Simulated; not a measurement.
A relaxed cell of Nb₂C is given with its symmetry left out. The cell was found from a structure generator's guess, not taken from experiment.

Level of theory: DFT PBE, scalar-relativistic, plane waves, PAW. Cutoff 420 eV, Γ-centred mesh, Gaussian smearing, no spin polarisation.

```yaml
crystal:
  lattice:
    - [3.08853, 0.00000, 0.00000]
    - [0.00000, 3.27560, 0.00000]
    - [0.00000, 0.00000, 8.22038]
  atoms:
    - { symbol: Nb, position: [0.00000, 0.00000, 0.27608] }
    - { symbol: Nb, position: [0.00000, 0.00000, 0.72392] }
    - { symbol: Nb, position: [0.00000, 0.50000, 0.00000] }
    - { symbol: Nb, position: [0.50000, 0.50000, 0.50000] }
    - { symbol: C, position: [0.50000, 0.50000, 0.21265] }
    - { symbol: C, position: [0.50000, 0.50000, 0.78735] }
```

Formation energies are uncorrected and refer to the elements' standard structures at the same level.

(1) Find its symmetry and describe it.

(2) How far does it lie from the elements in energy?

(3) Is it a metal?

Results:

(1) Pmmm (No. 47). Conventional cell: a = 3.089 Å, b = 3.276 Å, c = 8.220 Å. Around Nb on a site of symmetry mm2 lie 4 C at 2.31 Å, 6 Nb at 2.80–2.91 Å, 2 Nb at 3.09 Å and 2 Nb at 3.28 Å; Nb on a site of symmetry mmm has 4 C at 2.33 Å, 4 Nb at 2.80 Å, 2 Nb at 3.09 Å and 2 Nb at 3.28 Å; Nb on a second site of symmetry mmm has 2 C at 2.36 Å, 8 Nb at 2.91 Å, 2 Nb at 3.09 Å and 2 Nb at 3.28 Å; C is surrounded by 7 Nb at 2.31–2.36 Å.

(2) −0.19 eV/atom.

(3) Yes, bands cross the Fermi level on the 12×12×6 mesh.

The last run used a 12×12×6 mesh (in the run's order of axes) for its 6-atom cell and Gaussian smearing of 0.10 eV. The reference form of C is held partly by dispersion forces, which this level lacks. This cell was reached by moving the atoms of another relaxed cell at random and relaxing again, last within the group found; it had no such test of its own. Another cell of Nb2C relaxed alike, in Pnma (a Materials Project cell), lies 0.32 eV/atom lower, so this cell isn't the stable form at this level.

Wall-clock times, where recorded: PBE single point (2 runs, 6 atoms), 3.8 to 18 s each; PBE cell relaxation (2 runs, 6 to 12 atoms), 2.7 to 9 min each. They ran on one thread of Arm Neoverse V2. Launch command: `dft run input.yaml --threads 1 --pin off --max-ram 2560MiB --backend cpu --events-out ev --progress --plain --runs-dir out`. This isn't a like-for-like benchmark. The hosts were shared, and the program was a development build.
